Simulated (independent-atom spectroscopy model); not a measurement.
Simulated for a thin foil from relativistic binary-encounter-Bethe cross sections with tabulated yields, Coster-Kronig feeding and branching; no absorption or detector response. Only a fixed set of main lines is modelled (Kα, Kβ; from Sc Lℓ, Lη, Lα, Lβ1-4,6,15, Lγ1-3; from Gd Mα and Mβ, which are rough), and Siegbahn partners within 80 eV are merged at their weighted mean. Lines under 0.5 % are left out. Conditions: 200 keV beam, spectrum up to 40 keV.

Question: Which composition gives this spectrum?

```
energy (keV)  relative intensity
       0.183                10.8
       1.041                76.0
       2.307               100.0
       2.464                 6.2
```

In this model the signal per atom, relative to the largest, is 0.323 for the peak at 0.183, 0.760 for the peak at 1.041, 1.00 for the peak at 2.307.

A. Na₃BS₃
B. NaBS₂
C. Na₂BS₃
D. Na₃B₂S₃

Answer: A. Assignments: 0.183 B Kα1,2, 1.041 Na Kα1,2, 2.307 S Kα1,2, 2.464 S Kβ1,3. Intensity over signal per atom gives B 10.8/0.323 ≈ 33, Na 76.0/0.760 ≈ 100, S 100.0/1.00 ≈ 100, in the ratio 1 : 3 : 3.
